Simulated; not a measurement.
MgO

Method: PBE, scalar-relativistic; no spin polarisation; PAW, 420 eV, 14×14×14 k-mesh, Gaussian smearing of 0.05 eV. The datasets are the program's generated set soft_2.

```yaml
crystal:
  lattice:
    - [0.00000, 2.12751, 2.12751]
    - [2.12751, 0.00000, 2.12751]
    - [2.12751, 2.12751, 0.00000]
  atoms:
    - { symbol: Mg, position: [0.00000, 0.00000, 0.00000] }
    - { symbol: O, position: [0.50000, 0.50000, 0.50000] }
```

The chain of runs began from a measured cell (COD), expanded in volume. Of that entry: the cell was measured well above room temperature.

The cell is relaxed to zero pressure at this level.

Path: Γ–X–U | K–Γ–L–W–X, with Γ = (0.000, 0.000, 0.000), X = (0.500, 0.000, 0.500), U = (0.625, 0.250, 0.625), K = (0.375, 0.375, 0.750), L = (0.500, 0.500, 0.500), W = (0.500, 0.250, 0.750) in reciprocal vectors of the calculation's cell.

Is it a metal or an insulator, and if it has a gap, where are the band edges on this path?

An insulator with a gap of 4.45 eV on the path, the valence band topping at Γ and the conduction band bottoming at Γ; the smallest direct gap is 4.45 eV.

Bands as a text map, energy in eV from the Fermi level (dashes), each leg drawn with the same width:
```
  2.86 |                         *                      
  2.57 | *                                              
  2.29 |*                     ***                       
  2.00 |                                                
  1.71 |                                                
  1.43 |                                                
  1.14 |                                                
  0.86 |                                                
  0.57 |                                                
  0.29 |                                                
  0.00 |------------------------------------------------
 -0.29 |                                                
 -0.57 |                                                
 -0.86 |                                                
 -1.14 |                                                
 -1.43 |                                                
 -1.71 |                                                
 -2.00 |                                                
 -2.29 |**                  *******                     
 -2.57 | **                * *     **                   
 -2.86 |   *              * *    *   *****              
 -3.14 |    *           **   *           ***            
 -3.43 |  *  ***********   *                *         **
 -3.71 |         **                       *  *    ****  
 -4.00 |           *      *       *        *  **** *    
 -4.29 |   *        *       *                     *     
 -4.57 |             *                      *    *      
 -4.86 |              ** *         *         *  *       
        Γ      X      UK       Γ       L       W       X
```

Formal charges Mg²⁺, O²⁻ balance and leave closed shells on every ion, so a band insulator is expected, and the gap is 4.45 eV.

Within 0.6 eV of the edges the projected states are 100 % O 2p at the top of the valence band and 57 % Mg 3s at the bottom of the conduction band. The lowest excitation takes an electron from O back to Mg, as in ionic insulators.

**What was measured.** From “Electronic structure of alkaline earth and post-transition metal oxides”, 2009, arxiv:0908.1581, for a bulk crystal of MgO: band gap 7.83 eV.

The results are compared with them further down.

**Against experiment.** Measured gap of MgO: 7.83 eV (quoted in “Electronic structure of alkaline earth and post-transition metal oxides”, 2009, arxiv:0908.1581). This calculation gives 4.45 eV (-3.38 eV). Kohn–Sham gaps of semilocal functionals mostly fall below measured ones. Temperature and excitons aren't in the calculation.

It ran for 6.5 s on 4 threads of Arm Neoverse N1, on a shared host, peak memory 0.3 GiB.

Semilocal functionals underestimate band gaps, commonly by a third or more.
